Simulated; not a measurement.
BiO:

```
Bi O
1.0
     1.99990    1.15464    3.12233
    -1.99990    1.15464    3.12233
     0.00000   -2.30928    3.12233
Bi O
1 1
Cartesian
  0.0000 0.0000 0.0681
  0.0000 0.0000 2.5078
```

The cell comes from a database or a generator and needn't be the stable form of this composition.

Program: an electronic-structure code. Alike in all runs: level PBEsol; potentials or basis built-in PAW; cell as given; cutoff (eV) 420; smearing fermi-dirac 0.05 eV. Hardware: 2 threads of Arm Neoverse V1 (shared host).

Problem. Order these runs on this cell by their wall time, lowest first.
A. task density of states; spin off; k mesh 8 × 8 × 8; mesh quality not flagged
B. task band structure; spin SOC, no magnetisation; k mesh 8 × 8 × 8; points for each segment of the path 14; mesh quality not flagged
C. task projected density of states; spin off; k mesh 5 × 5 × 5; mesh quality coarse

Solution. C (2.9 s), A (6.9 s), B (20 s).

Caveats: some runs use coarse meshes; spin-orbit coupling is left out, which moves the levels of the heavy elements (some runs); an odd number of electrons without spin polarisation forces a metal (some runs); a magnetic or distorted state may lie lower (some runs).

Runs at the PBE level aren't shown here.
